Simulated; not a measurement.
**BaCd (Pm-3m): electronic heat capacity and spin susceptibility from the density of states**

Computed with DFT r2SCAN, scalar-relativistic, plane waves, PAW.

Settings: cutoff 500 eV, Γ-centred mesh 10×10×10 on the computed 2-atom cell, Gaussian smearing of 0.10 eV; no spin polarisation.

Relaxed cell: Pm-3m, a = 4.241 Å, b = 4.241 Å, c = 4.241 Å, α = 90.00°, β = 90.00°, γ = 90.00°, 2 atoms in the primitive cell. Whether it is the stable form of this composition wasn't checked.

The density of states at the Fermi level is 1.427 states/eV in the cell of 2 atoms (1 formula unit; both spins, tetrahedra on a 15×15×15 mesh).

Problem. What Sommerfeld coefficient and Pauli susceptibility does this give?

Solution. Per formula unit N(E_F) = 1.427 states/eV. γ = (π²/3) k_B² N(E_F) N_A = 2.357 mJ/(mol K²) per state/eV, so γ = 3.4 mJ/(mol K²), a mole of formula units. χ_P = μ_B² N(E_F) N_A = 3.23×10⁻⁵ emu/mol per state/eV gives 4.6×10⁻⁵ emu/mol. This is the bare band result: a measured γ of the same phase is as a rule larger by a factor 1 + λ from phonons and spin fluctuations, the spin part of χ is larger by the Stoner factor, and a measured χ also holds orbital and core terms. N(E_F) at one energy is sensitive to the mesh where the density of states has sharp peaks.

Spin-orbit coupling is left out, which matters for the bands of heavy elements.

The r2SCAN single point behind this (2 atoms in its input) took 28 s of wall time on one thread (processor not recorded). The program was a development build.
